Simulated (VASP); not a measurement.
Input of a VASP 6.6.1 run:

INCAR

```
SYSTEM = ZrRh
ALGO = Normal ; EDIFF = 1E-6
ENCUT = 520 ; GGA = PS
ISIF = 2 ; ISMEAR = -1
LASPH = .True. ; LCHARG = .True.
LELF = .True. ; LREAL = .False.
LVHAR = .True. ; LWAVE = .False.
NBANDS = 20 ; NELM = 100
PREC = Accurate ; SIGMA = 0.05
```

File KPOINTS:

```
k-points
0
Gamma
  7 7 7
  0 0 0
```

Contents of POSCAR:

```
ZrRh
1.0
    3.2550000000      0.0000000000      0.0000000000
    0.0000000000      3.2550000000      0.0000000000
    0.0000000000      0.0000000000      3.2550000000
Zr Rh
1 1
Direct
    0.5000000000      0.5000000000      0.5000000000
    0.0000000000      0.0000000000      0.0000000000
```

Potentials or basis: VASP PAW PBE potentials, release 64 (Zr_sv, Rh_pv).

The run is started by

```bash
$ cat potpaw_PBE.64/Zr_sv/POTCAR potpaw_PBE.64/Rh_pv/POTCAR > POTCAR
$ mpirun -np 1 vasp_std > vasp.out
```

Problem. What does it give for the band gap on the k mesh?

Solution. None (metal or under the smearing width).

Problem. Estimate the pressure.

Solution. 0.1 GPa.

Caveat: the PAW data sets were made with another functional, which shifts forces and pressure a little.

Time and hardware: the PBEsol single point behind this (2 atoms in its input) took 9.1 s (wall time) on one MPI rank of Intel Xeon Platinum 8375C (Ice Lake). The host was shared, so the time is rough.
